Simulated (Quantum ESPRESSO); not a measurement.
# CuO (Tenorite) (C2/c) in Quantum ESPRESSO: notebook, part 2 of 2

Quantum ESPRESSO 7.5. The steps go on from the part before.

## (3) Relaxation of cell and atoms, PBEsol, target pressure 2 GPa, at which the enthalpy is minimised

The input, pw.in:

```
&CONTROL
  calculation = 'vc-relax'
  prefix = 'pwscf'
  outdir = './tmp'
  pseudo_dir = './pseudo'
  tprnfor = .true.
  tstress = .true.
  disk_io = 'low'
  nstep = 40
  forc_conv_thr = 0.0004
  etot_conv_thr = 1d-05
/
&SYSTEM
  ibrav = 0
  nat = 4
  ntyp = 2
  ecutwfc = 64
  ecutrho = 515
  nbnd = 34
  occupations = 'smearing'
  smearing = 'fd'
  degauss = 0.00367493
/
&ELECTRONS
  conv_thr = 8d-10
  electron_maxstep = 120
  mixing_beta = 0.5
/
&IONS
  ion_dynamics = 'bfgs'
/
&CELL
  cell_dynamics = 'bfgs'
  press = 20
  press_conv_thr = 0.3
/
ATOMIC_SPECIES
Cu    63.5460 cu_pbesol_v1.2.uspp.F.UPF
O     15.9990 o_pbesol_v1.2.uspp.F.UPF
CELL_PARAMETERS bohr
   4.4254551250   -3.2338883171    0.0000000000
   4.4254551250    3.2338883171    0.0000000000
  -1.6063190351    0.0000000000    9.5579879301
ATOMIC_POSITIONS bohr
Cu     1.4095680449   -1.6169441585    4.7789939651
Cu     2.2127275625    1.6169441585    0.0000000000
O      3.2207158487    0.5277705733    7.1684909476
O      4.0238753662   -0.5277705733    2.3894969825
K_POINTS automatic
6 6 3 0 0 0
```

Potentials or basis: GBRV 1.5 PBEsol.

The run is started by

```sh
OMP_NUM_THREADS=1 mpirun -n 2 pw.x -nk 2 -in pw.in > pw.out
```

Hardware: 2 MPI ranks of Arm Neoverse V2, shared host.

It converged, with:

* Free energy: -11855.5659 eV
* Relaxed volume: 10.53 Å³/atom
* Relaxed cell: a = 2.871 Å, b = 2.871 Å, c = 5.118 Å, α = 90.16°, β = 90.16°, γ = 87.34°
* Space group after relaxing (to 0.05 Å): Cccm (No. 66)
* Energy change on relaxing (the enthalpy is what falls): -34.2 meV/atom
* Ionic steps: 23
* Pressure after relaxing: 2.3 GPa
* Band gap on the k mesh: none (metal or under the smearing width)

Stress tensor (GPa, compression positive):
```
2.19 0.00 0.02
0.00 2.63 0.00
0.02 0.00 2.22
```

The path:
```tsv
step	energy change (eV)	largest force (eV/Å)	pressure (GPa)	volume (Å³)
1	0.0000	0.3379	-1.68	40.54
2	-0.0059	0.2322	2.16	39.78
3	-0.0094	0.1704	2.97	39.68
4	-0.0145	0.1189	3.31	39.72
5	-0.0215	0.0673	3.29	39.83
6	-0.0305	0.0110	3.26	40.02
7	-0.0425	0.0516	3.12	40.30
8	-0.0581	0.1209	2.85	40.71
9	-0.0779	0.1908	2.38	41.28
10	-0.0999	0.2129	1.65	41.90
11	-0.1198	0.1284	1.06	42.23
12	-0.1289	0.0297	1.55	42.15
13	-0.1290	0.0533	1.82	42.10
14	-0.1290	0.0555	2.02	42.04
15	-0.1291	0.0433	2.15	41.99
16	-0.1292	0.0276	2.21	41.95
17	-0.1299	0.0098	2.16	41.95
18	-0.1311	0.0034	2.05	41.97
19	-0.1333	0.0143	1.89	42.03
20	-0.1355	0.0138	1.72	42.11
21	-0.1366	0.0059	1.78	42.14
22	-0.1367	0.0003	1.94	42.14
23	-0.1366	0.0004	1.98	42.13
```

Final structure:
```
Cu O
1.0
     2.06952   -1.98213    0.16933
     2.06952    1.98213    0.16933
    -0.43700    0.00000    5.09948
Cu O
2 2
Direct
  0.50000 0.00000 0.50000
  0.00000 0.50000 0.00000
  0.49887 0.50113 0.75000
  0.50113 0.49887 0.25000
```

Levels at points of the mesh, in eV from the Fermi level:
```
             k point  band 22  band 23  band 24  band 25  band 26  band 27  band 28  band 29
  (0.00, 0.00, 0.00)    -2.59    -2.51    -2.16     0.60     0.72     1.40     5.95     7.32
 (0.00, -0.50, 0.00)    -2.09    -1.72    -1.67     0.19     0.43     3.28     5.94     6.47
(-0.50, -0.50, 0.00)    -2.54    -1.66    -1.31    -1.28     1.16     1.79     6.96     9.46
```

Caveat: the k mesh is coarse (spacing up to 0.41 Å⁻¹), so the values aren't converged; the run has no spin polarisation; semilocal functionals often make such compounds metallic where correlation or magnetic order opens a gap, which also shifts bond lengths. With open d or f shells a metallic result of PBEsol can be an artefact of self-interaction; +U or a hybrid may open a gap.

## (4) Relaxation of cell and atoms, PBEsol, target pressure 5 GPa, at which the enthalpy is minimised

pw.in, as its differences from that of step 3:

```diff
@@ -33,3 +33,3 @@
   cell_dynamics = 'bfgs'
-  press = 20
+  press = 50
   press_conv_thr = 0.3
```

The run is started by

```sh
OMP_NUM_THREADS=1 mpirun -n 2 pw.x -nk 2 -in pw.in > pw.out
```

Hardware: 2 MPI ranks of Arm Neoverse V2, shared host.

The run converged. Its results:

| Item | Value |
| --- | --- |
| Free energy | -11855.5457 eV |
| Relaxed volume | 10.34 Å³/atom |
| Relaxed cell | a = 2.846 Å, b = 2.846 Å, c = 5.117 Å, α = 90.30°, β = 90.30°, γ = 86.21° |
| Space group after relaxing (to 0.05 Å) | Cccm (No. 66) |
| Energy change on relaxing (the enthalpy is what falls) | -30.0 meV/atom |
| Ionic steps | 25 |
| Pressure after relaxing | 5.3 GPa |
| Band gap on the k mesh | none (metal or under the smearing width) |

Stress tensor (GPa, compression positive):
```
5.18 0.00 0.02
0.00 5.54 0.00
0.02 0.00 5.22
```

Step by step:
```csv
step,energy change (eV),largest force (eV/Å),pressure (GPa),volume (Å³)
1,0.0000,0.3379,-1.68,40.54
2,0.0083,0.1765,5.29,39.17
3,0.0057,0.1345,5.42,39.17
4,0.0018,0.0945,5.38,39.21
5,-0.0031,0.0511,5.29,39.29
6,-0.0090,0.0082,5.25,39.39
7,-0.0171,0.0321,5.16,39.55
8,-0.0282,0.0706,5.03,39.77
9,-0.0435,0.1062,4.93,40.07
10,-0.0643,0.1342,4.84,40.46
11,-0.0900,0.1390,4.63,40.95
12,-0.1026,0.0608,4.71,41.12
13,-0.1043,0.0325,5.00,41.10
14,-0.1050,0.0414,5.00,41.11
15,-0.1059,0.0462,4.96,41.13
16,-0.1069,0.0495,4.95,41.15
17,-0.1082,0.0497,4.96,41.16
18,-0.1096,0.0454,4.97,41.18
19,-0.1109,0.0378,4.95,41.20
20,-0.1124,0.0260,5.03,41.20
21,-0.1151,0.0091,5.01,41.24
22,-0.1173,0.0056,5.04,41.29
23,-0.1191,0.0099,5.00,41.34
24,-0.1198,0.0049,4.99,41.36
25,-0.1199,0.0004,4.99,41.36
```

Final structure:
```xyz
4
Lattice="2.0711 -1.9450 0.1690 2.0711 1.9450 0.1690 -0.4522 0.0000 5.0968" Properties=species:S:1:pos:R:3 pbc="T T T"
Cu    0.8095   -0.9725    2.6329
Cu    1.0356    0.9725    0.0845
O     1.7320    0.0085    3.9916
O     1.9581   -0.0085    1.4432
```

Levels at points of the mesh, in eV from the Fermi level:
| k point | band 22 | band 23 | band 24 | band 25 | band 26 | band 27 | band 28 | band 29 |
| --- | --- | --- | --- | --- | --- | --- | --- | --- |
| (0.00, 0.00, 0.00) | -2.64 | -2.57 | -2.23 | 0.57 | 0.74 | 1.46 | 5.99 | 7.38 |
| (0.00, -0.50, 0.00) | -2.13 | -1.74 | -1.70 | 0.19 | 0.42 | 3.20 | 6.04 | 6.54 |
| (-0.50, -0.50, 0.00) | -2.57 | -1.67 | -1.32 | -1.28 | 1.19 | 1.78 | 6.96 | 9.34 |

Caveat: the k mesh is coarse (spacing up to 0.41 Å⁻¹), so the values aren't converged; the run has no spin polarisation; semilocal functionals often make such compounds metallic where correlation or magnetic order opens a gap, which also shifts bond lengths. Zero-point motion and thermal expansion aren't in these numbers.

## (5) Relaxation of cell and atoms, PBEsol, target pressure 10 GPa, at which the enthalpy is minimised

pw.in, as its differences from that of step 4:

```diff
@@ -33,3 +33,3 @@
   cell_dynamics = 'bfgs'
-  press = 50
+  press = 100
   press_conv_thr = 0.3
```

The run is started by

```sh
OMP_NUM_THREADS=1 mpirun -n 2 pw.x -nk 2 -in pw.in > pw.out
```

The run converged. Its results:

```yaml
Free_energy: -11855.3874 eV
Relaxed_volume: 9.61 Å³/atom
Relaxed_cell: a = 2.834 Å, b = 2.834 Å, c = 5.043 Å, α = 98.93°, β = 98.93°, γ = 75.50°
Space_group_after_relaxing_to_0.05_Å: C2/c (No. 15)
Energy_change_on_relaxing_the_enthalpy_is_what_falls: +8.5 meV/atom
Ionic_steps: 14
Pressure_after_relaxing: 10.1 GPa
Largest_force_after_relaxing: 0.008 eV/Å
Band_gap_on_the_k_mesh: none (metal or under the smearing width)
```

Forces on the atoms (eV/Å):
```
Cu   0.000  0.000  0.000
Cu   0.000  0.000  0.000
O    0.000 -0.008  0.000
O    0.000  0.008  0.000
```

Stress tensor (GPa, compression positive):
```
10.16  0.00  0.06
 0.00 10.05  0.00
 0.06  0.00 10.13
```

The path:
```
step  energy change (eV)  largest force (eV/Å)  pressure (GPa)  volume (Å³)
   1              0.0000                0.3379           -1.68        40.54
   2              0.0589                0.0767           10.99        38.17
   3              0.0474                0.0482           10.03        38.30
   4              0.0460                0.0139            9.85        38.29
   5              0.0472                0.0218            9.95        38.27
   6              0.0481                0.0203           10.01        38.25
   7              0.0487                0.0100           10.09        38.24
   8              0.0482                0.0025           10.09        38.24
   9              0.0468                0.0147           10.07        38.26
  10              0.0444                0.0247           10.04        38.30
  11              0.0408                0.0309           10.00        38.35
  12              0.0357                0.0273            9.97        38.43
  13              0.0343                0.0159            9.99        38.45
  14              0.0342                0.0079           10.00        38.45
```

Final structure:
```xyz
4
Lattice="2.2404 -1.7351 -0.0405 2.2404 1.7351 -0.0405 -0.9009 0.0000 4.9615" Properties=species:S:1:pos:R:3 pbc="T T T"
Cu    0.6698   -0.8676    2.4605
Cu    1.1202    0.8676   -0.0203
O     1.5648    0.2765    3.6805
O     2.0152   -0.2765    1.1998
```

Levels at points of the mesh, in eV from the Fermi level:
```
             k point  band 23  band 24  band 25  band 26  band 27  band 28
  (0.00, 0.00, 0.00)    -2.47    -1.87     0.22     0.91     1.80     5.65
 (0.00, -0.50, 0.00)    -1.73    -1.63    -0.01     0.22     4.59     6.57
(-0.50, -0.50, 0.00)    -1.77    -1.33    -0.77     1.10     2.59     7.28
```

Caveat: the k mesh is coarse (spacing up to 0.41 Å⁻¹), so the values aren't converged; the run has no spin polarisation; semilocal functionals often make such compounds metallic where correlation or magnetic order opens a gap, which also shifts bond lengths. With open d or f shells a metallic result of PBEsol can be an artefact of self-interaction; +U or a hybrid may open a gap.

## (6) Summary

```tsv
cell	gap on the mesh (eV)	pressure (GPa)
relaxed to 0.3 kbar	none	0.4
relaxed to 2 GPa	none	2.3
relaxed to 5 GPa	none	5.3
relaxed to 10 GPa	none	10.1
```

Alike in all rows: task relaxation of cell and atoms; level PBEsol; potentials or basis GBRV 1.5 PBEsol; no spin polarisation; k mesh 6 × 6 × 3; cutoff (eV) 871; smearing fermi-dirac 0.05 eV; the mesh is coarse, so values aren't converged.

Caveats: all runs use coarse meshes; the run has no spin polarisation; semilocal functionals often make such compounds metallic where correlation or magnetic order opens a gap, which also shifts bond lengths.

Absolute energies hang on the potentials; compare differences alone.
